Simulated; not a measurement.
Two inputs for Cs₃CdBr₅

Cell: an entry of the Crystallography Open Database (COD), ions relaxed with PBE at fixed cell.

Space group I4/mcm (No. 140); a = 9.5630, c = 15.8619 Å.

| site | Wyckoff | site symmetry | x | y | z |
| --- | --- | --- | --- | --- | --- |
| Cs1 | 4a | 422 | 0.0000 | 0.0000 | 0.2500 |
| Cs3 | 8h | m.2m | 0.1561 | 0.6561 | 0.0000 |
| Cd | 4b | -42m | 0.5000 | 0.0000 | 0.2500 |
| Br9 | 4c | 4/m.. | 0.0000 | 0.0000 | 0.0000 |
| Br11 | 16l | ..m | 0.1534 | 0.6534 | 0.3494 |

One atom of each set is listed; the run and its k-mesh use a cell of 18 atoms with edges of 10.42, 10.42, 10.42 Å.

Reference run. The numbers come from a DFT calculation (PBE, plane waves and PAW, scalar-relativistic, 420 eV cutoff, Γ-centred 4×4×4 k-points, Fermi–Dirac smearing 0.02 eV).

(1) The input is changed as follows: `hamiltonian.dispersion`: not typed → d3bj. What happens to V_zz (10²¹ V/m²) and η?

Answers

(1) 

```json
{"site": "Cs1", "V_zz reference": "-2.13", "η reference": "0.00", "V_zz changed": "-2.13", "η changed": "0.00"}
{"site": "Cs3", "V_zz reference": "-6.35", "η reference": "0.17", "V_zz changed": "-6.35", "η changed": "0.17"}
{"site": "Cd", "V_zz reference": "-1.65", "η reference": "0.00", "V_zz changed": "-1.65", "η changed": "0.00"}
{"site": "Br9", "V_zz reference": "0.62", "η reference": "0.00", "V_zz changed": "0.61", "η changed": "0.00"}
{"site": "Br11", "V_zz reference": "23.4", "η reference": "0.00", "V_zz changed": "23.4", "η changed": "0.00"}
```

No V_zz moves by more than 0.01. The dispersion term depends on the positions alone and leaves the density as it is.

On the reference run: Without spin–orbit coupling (the program notes it for Cd and Cs) the gradients can shift by some per cent, and by up to a factor of two, as the program warns.

Of two timed runs behind this (inputs of 18 atoms), the shorter took 52 s of wall time and the longer 82 s, on 2 threads of Arm Neoverse V2. Launch command: `dft run input.yaml --threads 2 --pin off --max-ram 5120MiB --backend cpu --events-out ev --progress --plain --runs-dir out`. The hosts were shared, and the program was a development build.
